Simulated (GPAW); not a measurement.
H2W4S9: adsorb with PBE+D3(BJ)+ATM

The system is H2W4S9, a slab with vacuum.

```
CELL_PARAMETERS angstrom
6.31600 0.00000 0.00000
-3.15800 5.46982 0.00000
0.00000 0.00000 23.15676
ATOMIC_POSITIONS crystal
S 0.66667 0.33333 0.34547
S 0.66667 0.83333 0.34547
S 0.16667 0.33333 0.34547
S 0.16667 0.83333 0.34547
W 0.33333 0.16667 0.41387
W 0.33333 0.66667 0.41387
W 0.83333 0.16667 0.41387
W 0.83333 0.66667 0.41387
S 0.66667 0.33333 0.48065
S 0.66667 0.83333 0.48065
S 0.16667 0.33333 0.48065
S 0.16667 0.83333 0.48065
S 0.65606 0.50289 0.60127
H 0.50000 0.50000 0.64503
H 0.50000 0.50000 0.55752
```

The cell isn't the ideal one: H2S (upright) over a hollow site of the (0 0 1) slab of WS2, cut from the database cell, not relaxed.

```json
{
 "Program": "GPAW 26.7.0",
 "Task": "adsorb",
 "Functional": "PBE",
 "Dispersion": "D3(BJ)+ATM",
 "Potentials or basis": "GPAW PAW data sets (gpaw-data 1.2.1)",
 "Cutoff": "450 eV",
 "Basis": "pw",
 "k mesh": "4 × 4 × 1",
 "Occupations": "fermi-dirac, width 0.05 eV",
 "Spin": "no spin polarisation",
 "Maxiter": "150",
 "Dipole layer": "yes",
 "Slab atoms": "12",
 "Molecule moment": "0"
}
```

* Largest force: 1.630 eV/Å
* Band gap on the k mesh: 2.17 eV, indirect (least direct gap 2.34 eV)
* Interaction energy at frozen geometry: 0.00 eV
* Dispersion energy per atom: -0.267 eV
* Dipole across the slab: 0.02 e·Å
* Ionisation potential of the upper face: 5.63 eV
* Electron affinity of the upper face: 3.46 eV
* Work function of the upper face: 4.60 eV
* Work function of the lower face: 4.69 eV

Forces in eV/Å, atoms in the order of the input:
```
S    0.005 -0.004  0.052
S    0.000  0.003  0.063
S    0.002 -0.002  0.076
S    0.000  0.001  0.066
W    0.042  0.009 -0.603
W    0.009  0.034 -0.667
W   -0.052 -0.004 -0.702
W   -0.013 -0.001 -0.639
S    0.273 -0.179  0.050
S   -0.042  0.167  0.403
S   -0.047 -0.009  0.567
S    0.001 -0.002  0.604
S   -1.581 -0.112  0.379
H    0.738  0.114 -0.741
H    0.665 -0.015  1.091
```

Levels at points of the mesh, in eV from the valence-band top:
```csv
k point,band 54,band 55,band 56,band 57,band 58,band 59
"(0.00, 0.00, 0.00)",-0.91,-0.33,0.00,2.93,2.93,2.95
"(0.00, 0.50, 0.00)",-0.61,-0.60,-0.37,2.34,2.37,2.45
"(0.50, 0.00, 0.00)",-0.61,-0.59,-0.40,2.30,2.36,2.48
"(0.50, 0.50, 0.00)",-0.60,-0.60,-0.37,2.34,2.37,2.48
```

It took 12 min on 1 thread of Intel(R) Xeon(R) Platinum 8259CL CPU @ 2.50GHz (Skylake/Cascade Lake) (shared host), peak memory 1.2 GiB.

Caveat: the Fermi level lies in a gap; these data sets are soft for forces on short bonds; spin-orbit coupling is left out, which moves the levels of the heavy elements.
